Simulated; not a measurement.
# Sn2Pt (Fm-3m): settings compared

The runs below take Sn2Pt through relaxation of cell and atoms, with PBE+D3(BJ), PBE+D4, PBEsol+D3(BJ).

All numbers are computed with an electronic-structure code; they aren't measurements. Logs are shortened: lines on timing, memory, paths and dates and some standing lists are left out, and cuts for length are marked.

## 1. The crystal as given

Symmetry: Fm-3m, No. 225, cubic system. Conventional cell: a = 6.425 Å, b = 6.425 Å, c = 6.425 Å, α = 90.00°, β = 90.00°, γ = 90.00°. Pt (site symmetry m-3m) has 8 Sn at 2.78 Å as nearest neighbours. Sn (site symmetry -43m) has 4 Pt at 2.78 Å as nearest neighbours.

## 2. Relaxation of cell and atoms, PBE+D3(BJ)

Input file input.yaml:

```yaml
crystal:
  lattice:
    - [0.0, 3.2125, 3.2125]
    - [3.2125, 0.0, 3.2125]
    - [3.2125, 3.2125, 0.0]
  atoms:
    - { symbol: Pt, position: [0.0, 0.0, 0.0] }
    - { symbol: Sn, position: [0.75, 0.75, 0.75] }
    - { symbol: Sn, position: [0.25, 0.25, 0.25] }
hamiltonian:
  xc: pbe
  pseudopotentials: { kind: paw }
  dispersion: d3bj
kpoints:
  mp_grid: { grid: [7, 7, 7] }
scf:
  occupations: { method: fermi_dirac, width: 0.05 }
output:
  forces: true
  stress: true
  eigenvalues: true
relax:
  f_tol: 0.01
  max_steps: 40
  cell: { stress_tol: 0.05 }
```

Potentials or basis: built-in PAW.

On the command line:

```
$ dft run input.yaml --threads 2 --pin off --max-ram 5632MiB --backend cpu --events-out ev --progress --plain --runs-dir out
```

The log of the run:

```text
Warning: RAYON_NUM_THREADS=2 ignored (pool sized by the plan → 2); use --threads N
Engine: dft, x86_64-unknown-linux-gnu
Pseudopotentials: kind: paw
Pseudopotential: Pt, paw, valence charge 18, recommended cutoff 420 eV (normal), Pt.paw
Pseudopotential: Sn, paw, valence charge 14, recommended cutoff 420 eV (normal), Sn.paw
Functional definition: PBE
  parameter kappa = 0.804
  parameter beta = 0.06672455060314922
  exchange = pbe_x(kappa = kappa, mu = beta*pi^2/3)
  correlation = pbe_c(beta = beta)
Crystal: 3 atoms, lattice volume = 66.307 Å³
Basis set: ecut = 420 eV, 1291 PW (Γ), exchange–correlation on 64×64×64 points (8 copies of the dense FFT grid, shifted against one another)
Bands: 28, of which v1, the nominal top of the filled ones, is band 23 counted from 1 (22 counted from 0)
Symmetry: 48 space group operations
Space group: Fm-3m (ITA 225), of the structure as read, at distance tolerance 4.0e-5 Å
k-points: 20 of 343
Non-local potential: Pt, projectors of the file, l = 0: 3, l = 1: 2, l = 2: 2, l = 3: 1
Non-local potential: Sn, projectors of the file, l = 0: 2, l = 1: 2, l = 2: 2, l = 3: 2
PAW form: soft (Blöchl's): semilocal exchange-correlation on the pseudo side does not see the compensation charge
PAW one-centre angular grid: Pt, 590 points (default); XC on 64 Gauss nodes
PAW one-centre angular grid: Sn, 590 points (default); XC on 64 Gauss nodes
Initial density: superposition of atomic densities (neutral atoms: chi_scale 0, normalization atom), corrected by the library's trained network
Initial wavefunctions: pseudopotential atomic-orbital guess
Functional: x = pbe(κ = 0.804, μ = 0.2195149727645171), c = pbe(β = 0.06672455060314922)
SCF iter   1: F=—  HF=-24574.165918 eV  |F-HF|=—  |Δ(HF+E_count)|=         —  Δρ=4.12e-3  dr2=2.12e-2  ethr=1.77e-3  ⟨swp⟩=6.5  Hψ=2397  notcnv=0
preconditioner: auto → Kerker (q_TF=auto, 2.567 Å⁻¹)  [metal: Δε(μ)=0.109 eV  Ē_g=17.192 eV  σ=0.050 eV  W_gap=0.48  n_scr=14 (ndim 8)  ℏωp=28.1 eV  f_vac=0.043  D(μ)=1.03/eV (n_scr^D=0)]
SCF iter   2: F=—  HF=-24574.161978 eV  |F-HF|=—  |Δ(HF+E_count)|=   3.94e-3  Δρ=1.13e-3  dr2=1.25e-3  ethr=4.61e-5  ⟨swp⟩=2.0  Hψ=901  notcnv=0
SCF iter   3: F=—  HF=-24574.161867 eV  |F-HF|=—  |Δ(HF+E_count)|=   1.10e-4  Δρ=6.15e-4  dr2=2.64e-4  ethr=2.72e-6  ⟨swp⟩=1.7  Hψ=597  notcnv=0
SCF iter   4: F=—  HF=-24574.161838 eV  |F-HF|=—  |Δ(HF+E_count)|=   2.92e-5  Δρ=9.56e-5  dr2=1.02e-5  ethr=5.74e-7  ⟨swp⟩=2.0  Hψ=996  notcnv=0
SCF iter   5: F=—  HF=-24574.161837 eV  |F-HF|=—  |Δ(HF+E_count)|=   1.13e-6  Δρ=3.19e-5  dr2=1.48e-6  ethr=2.21e-8  ⟨swp⟩=2.0  Hψ=745  notcnv=0
SCF iter   6: F=—  HF=-24574.161838 eV  |F-HF|=—  |Δ(HF+E_count)|=   1.19e-6  Δρ=1.44e-5  dr2=3.51e-7  ethr=3.22e-9  ⟨swp⟩=2.0  Hψ=726  notcnv=0
SCF iter   7: F=-24574.161838 eV  HF=-24574.161838 eV  |F-HF|=9.99e-9  |Δ(HF+E_count)|=   3.30e-7  Δρ=4.26e-6  dr2=1.32e-8  ethr=2.17e-10  ⟨swp⟩=5.8  Hψ=2230  notcnv=0
SCF 1 converged in 7 iterations: F = -24574.161838 eV  dr2 = 1.32e-8
relax step   1: F+E_penalty+E_count = -24574.16183847 eV  Δ(F+E_penalty+E_count) = +0.000e0 eV  max|allowed force component| = 3.701e-17 eV/Å  Δτ_max = 0.0000 Å  P = +2.701 GPa  Ω = 66.307 Å³  (7 SCF iters, dr2 threshold 1.00e-7 eV, accepted)
Crystal: 3 atoms, lattice volume = 70.626 Å³
Basis set: ecut = 420 eV, 1411 PW (Γ), exchange–correlation on 64×64×64 points (8 copies of the dense FFT grid, shifted against one another)
Initial density: handed on by an earlier stage of this run
Initial wavefunctions: those handed on with the density
iter 1 solved again at ethr=7.39e-5 eV; its pass at ethr=3.10e-3 eV (dr2=3.40e-2 eV) is discarded
SCF iter   1: F=—  HF=-24574.145024 eV  |F-HF|=—  |Δ(HF+E_count)|=         —  Δρ=5.60e-3  dr2=3.46e-2  ethr=7.39e-5  ⟨swp⟩=1.1  Hψ=2877  notcnv=0
preconditioner: auto → LDOS  [metal: Δε(μ)=0.053 eV  Ē_g=16.857 eV  σ=0.050 eV  W_gap=0.26  n_scr=14 (ndim 8)  ℏωp=27.2 eV  f_vac=0.053  D(μ)=1.51/eV (n_scr^D=14)  β→1.0]
[... 18 lines left out ...]
SCF iter   8: F=-24574.174108 eV  HF=-24574.174108 eV  |F-HF|=3.64e-12  |Δ(HF+E_count)|=  4.37e-11  Δρ=4.54e-8  dr2=8.91e-13  ethr=1.00e-12  ⟨swp⟩=6.0  Hψ=2555  notcnv=0
SCF 3 converged in 8 iterations: F = -24574.174108 eV  dr2 = 8.91e-13
relax step   3: F+E_penalty+E_count = -24574.17410786 eV  Δ(F+E_penalty+E_count) = -1.227e-2 eV  max|allowed force component| = 5.243e-17 eV/Å  Δτ_max = 0.0000 Å  P = -0.215 GPa  Ω = 68.048 Å³  energy of the carried Pulay correction = -8.291e-4 eV  (8 SCF iters, accepted)
Crystal: 3 atoms, lattice volume = 67.917 Å³
iter 1 solved again at ethr=6.06e-8 eV; its pass at ethr=3.10e-3 eV (dr2=2.79e-5 eV) is discarded
SCF iter   1: F=—  HF=-24574.174268 eV  |F-HF|=—  |Δ(HF+E_count)|=         —  Δρ=1.69e-4  dr2=2.94e-5  ethr=6.06e-8  ⟨swp⟩=2.0  Hψ=2686  notcnv=0
preconditioner: auto → LDOS  [metal: Δε(μ)=0.094 eV  Ē_g=17.069 eV  σ=0.050 eV  W_gap=0.43  n_scr=14 (ndim 8)  ℏωp=27.8 eV  f_vac=0.044  D(μ)=1.17/eV (n_scr^D=8)  β→1.0]
SCF iter   2: F=—  HF=-24574.174268 eV  |F-HF|=—  |Δ(HF+E_count)|=   6.86e-7  Δρ=1.80e-4  dr2=3.00e-5  ethr=6.06e-8  ⟨swp⟩=2.0  Hψ=997  notcnv=0
SCF iter   3: F=—  HF=-24574.174263 eV  |F-HF|=—  |Δ(HF+E_count)|=   5.67e-6  Δρ=2.80e-5  dr2=5.73e-7  ethr=6.06e-8  ⟨swp⟩=2.0  Hψ=689  notcnv=0
SCF iter   4: F=-24574.174262 eV  HF=-24574.174262 eV  |F-HF|=2.11e-9  |Δ(HF+E_count)|=   1.24e-7  Δρ=2.83e-6  dr2=6.09e-9  ethr=2.51e-10  ⟨swp⟩=5.5  Hψ=2427  notcnv=0
SCF 4 converged in 4 iterations: F = -24574.174262 eV  dr2 = 6.09e-9
relax step   4: F+E_penalty+E_count = -24574.17426249 eV  Δ(F+E_penalty+E_count) = -1.546e-4 eV  max|allowed force component| = 8.943e-17 eV/Å  Δτ_max = 0.0000 Å  P = -0.010 GPa  Ω = 67.917 Å³  energy of the carried Pulay correction = -7.672e-4 eV  (4 SCF iters, dr2 threshold 1.16e-7 eV, accepted)
Initial wavefunctions: pseudopotential atomic-orbital guess (no wavefunctions were taken with the density)
iter 1 solved again at ethr=2.49e-8 eV; its pass at ethr=3.10e-3 eV (dr2=1.15e-5 eV) is discarded
SCF iter   1: F=—  HF=-24574.175034 eV  |F-HF|=—  |Δ(HF+E_count)|=         —  Δρ=7.86e-5  dr2=3.18e-7  ethr=2.49e-8  ⟨swp⟩=4.0  Hψ=4064  notcnv=0
SCF iter   2: F=—  HF=-24574.175071 eV  |F-HF|=—  |Δ(HF+E_count)|=   3.76e-5  Δρ=1.34e-5  dr2=9.18e-8  ethr=6.92e-10  ⟨swp⟩=2.0  Hψ=1017  notcnv=0
SCF iter   3: F=—  HF=-24574.175071 eV  |F-HF|=—  |Δ(HF+E_count)|=   4.71e-8  Δρ=5.57e-6  dr2=2.30e-8  ethr=2.00e-10  ⟨swp⟩=2.0  Hψ=1018  notcnv=0
SCF iter   4: F=—  HF=-24574.175071 eV  |F-HF|=—  |Δ(HF+E_count)|=   1.13e-8  Δρ=1.19e-6  dr2=7.09e-10  ethr=5.00e-11  ⟨swp⟩=2.1  Hψ=726  notcnv=0
SCF iter   5: F=—  HF=-24574.175071 eV  |F-HF|=—  |Δ(HF+E_count)|=  4.80e-10  Δρ=2.35e-7  dr2=3.26e-11  ethr=1.54e-12  ⟨swp⟩=2.0  Hψ=937  notcnv=0
SCF iter   6: F=-24574.175071 eV  HF=-24574.175071 eV  |F-HF|=0.00e0  |Δ(HF+E_count)|=  5.09e-11  Δρ=2.89e-8  dr2=4.87e-13  ethr=1.00e-12  ⟨swp⟩=5.9  Hψ=2283  notcnv=0
SCF 5 converged in 6 iterations: F = -24574.175071 eV  dr2 = 4.87e-13
relax step   5: F+E_penalty+E_count = -24574.17507138 eV  Δ(F+E_penalty+E_count) = -8.089e-4 eV  max|allowed force component| = 6.014e-17 eV/Å  Δτ_max = 0.0000 Å  P = -0.016 GPa  Ω = 67.917 Å³  stress off target by 1.60e-2 GPa  SCF on the basis re-selected at this cell (its energy is not comparable with the rows above)  (6 SCF iters)
basis re-selected at this cell: Δ(F+E_penalty+E_count) = -8.089e-4 eV, ΔP = -0.006 GPa vs the last step (what re-selecting the basis moved, of the pressure what is left beyond the Pulay correction that the steps carried, after the strain that the cell walked since its last selection, with what the two solves' SCF thresholds leave and, on support functions, any second-order correction that the steps lacked; it is no measure of the basis error at this ecutwfc). This SCF's stress stands 1.60e-2 GPa from its target on what of the cell is left free (relax.cell.stress_tol is 5.00e-2 GPa) and its largest allowed force component is 6.01e-17 eV/Å (relax.f_tol is 1.00e-2 eV/Å): within both
SCF converged after 6 iterations
Free energy (F): -24574.175071 eV
Harris-Foulkes:  -24574.175071 eV  (|F-HF|=0.00e0)
Internal energy: -24574.165491 eV  (E = F + TS)
E sigma→0 (E₀):  -24574.170281 eV
Entropy (-TS):   -0.009581 eV (-3.194 meV/atom)
Fermi energy:    14.263879 eV
--- Per-component energies (eV) ---
  E_band       = -381.766062
  E_kinetic    = 1014.682117
  E_local      = -3853.081543  (includes V_loc(G=0)·N_el)
  E_nonlocal   = 135.195405
  E_hartree    = 1911.517090
  E_xc         = -1027.908761
  E_vxc        = -496.611138  (∫ρ·V_xc dr)
  E_paw        = -17730.276500  (= ΣΔE_a)
  E_vpaw       = -1004.985307  (= ΣTr[D̂ρ^β])
  E_aug_tail   = 0.000207  (compensation charges beyond the density's cutoff)
  E_ewald      = -5022.851007
  E_disp       = -1.442498  (pairwise vdW)
  E_smearing   = -0.009581  (= −TS)
  E_closure    = 0.000000  (closes the sum)
  Σ components = -24574.175071   (vs F -24574.175071, Δ=0.00e0)
--- Forces (eV/Å), atoms counted from 1 ---
  atom   1  Pt    -0.00000000     0.00000000     0.00000000
  atom   2  Sn    -0.00000000    -0.00000000    -0.00000000
  atom   3  Sn    -0.00000000     0.00000000     0.00000000
  max |Σ_I F_I| component: 5.55e-17 eV/Å
--- Stress (GPa, compression-positive) ---
       -0.016034       0.000000       0.000000
        0.000000      -0.016034      -0.000000
        0.000000      -0.000000      -0.016034
  P = ⅓ Tr σ = -0.0160 GPa (-0.160 kbar)
--- Band table (eV; the first three rows and the last of 20) ---
  k-point 0: bands = ["-84.6892", "-38.9298", "-38.9298", "-38.9298", "-7.7305", "-7.7305", "-7.6351", "-7.6351", "-7.6351", "-7.5025", "-7.5025", "-7.5025", "-7.3938", "-7.3938", "2.5630", "9.0118", "9.0118", "9.0118", "10.6401", "10.6401", "11.2107", "16.5473", "16.5473", "16.5473", "16.8879", "16.8879", "16.8879", "18.1974"]
  k-point 1: bands = ["-84.6892", "-38.9299", "-38.9298", "-38.9298", "-7.7141", "-7.7141", "-7.6322", "-7.6282", "-7.6282", "-7.5085", "-7.5085", "-7.5068", "-7.4110", "-7.4110", "2.7995", "8.3344", "9.1120", "9.1120", "10.5913", "10.5913", "11.8770", "14.2952", "15.5769", "15.5769", "16.9919", "17.2302", "17.2302", "18.1865"]
  k-point 2: bands = ["-84.6892", "-38.9301", "-38.9298", "-38.9298", "-7.6681", "-7.6681", "-7.6195", "-7.6090", "-7.6090", "-7.5259", "-7.5259", "-7.5233", "-7.4587", "-7.4587", "3.4826", "7.2221", "9.3291", "9.3291", "10.5502", "10.5502", "11.4594", "13.7570", "14.4600", "14.4600", "16.1507", "17.0718", "17.0718", "19.0459"]
  k-point 19: bands = ["-84.6892", "-38.9302", "-38.9301", "-38.9299", "-7.6550", "-7.6454", "-7.6225", "-7.5982", "-7.5669", "-7.5607", "-7.5401", "-7.5220", "-7.4872", "-7.4697", "5.9740", "6.0546", "8.2215", "9.0827", "10.2274", "10.4206", "10.6947", "10.9802", "12.1082", "15.4682", "17.0240", "18.3962", "19.7884", "20.0313"]
--- Relaxed structure (4 steps of the walk, 3 accepted, 1 SCFs on fresh bases) ---
  F+E_penalty+E_count = -24574.17507138 eV   max|allowed force component| = 6.014e-17 eV/Å   (the final SCF, on the basis selected at the relaxed cell)
  cell:  # Å, volume = 67.9167 Å³
    - [5.345529420184391e-51, 3.238287637403687, 3.238287637403687]
    - [3.238287637403687, -1.4012273090462871e-34, 3.238287637403687]
    - [3.238287637403687, 3.238287637403687, -1.910764512335846e-34]
  atoms:
    - { symbol: Pt, position: [3.3956692842430596e-35, -1.1891347608422059e-35, -5.347203355647117e-35] }
    - { symbol: Sn, position: [0.75, 0.75, 0.75] }
    - { symbol: Sn, position: [0.25, 0.25, 0.25] }
```

It took 2.5 s on 2 threads of AMD EPYC 9R45 (Zen 5), shared host; peak memory 0.41 GiB.

Results:

- Free energy: -24574.1751 eV
- Relaxed volume: 22.64 Å³/atom
- Relaxed cell: a = 4.580 Å, b = 4.580 Å, c = 4.580 Å, α = 60.00°, β = 60.00°, γ = 60.00°
- Space group after relaxing (to 0.05 Å): Fm-3m (No. 225)
- Energy gained by relaxing: 4.4 meV/atom
- Ionic steps: 4
- Pressure after relaxing: 0.0 GPa
- Band gap on the k mesh: none (metal or under the smearing width)

Step by step:
```csv
step,energy change (eV),largest force (eV/Å),volume (Å³)
1,0.0000,0.0000,66.31
2,-0.0123,0.0000,68.05
3,-0.0124,0.0000,67.92
4,-0.0132,0.0000,67.92
```

Final structure:
```
Pt Sn
1.0
     0.00000    3.23829    3.23829
     3.23829    0.00000    3.23829
     3.23829    3.23829    0.00000
Pt Sn
1 2
Direct
  0.00000 0.00000 0.00000
  0.75000 0.75000 0.75000
  0.25000 0.25000 0.25000
```

Levels at points of the mesh, in eV from the Fermi level:
```csv
k point,band 21,band 22,band 23,band 24,band 25,band 26
"(0.00, 0.00, 0.00)",-3.05,2.28,2.28,2.28,2.62,2.62
```

Caveat: the plane-wave basis is chosen anew once the cell has moved, so the energies of steps on either side of that aren't comparable; pairwise dispersion overbinds metals, which lowers pressure and volume. The run has no spin-orbit coupling, so splittings on Pt are missing.

(Part 1 of 2 ends here.)
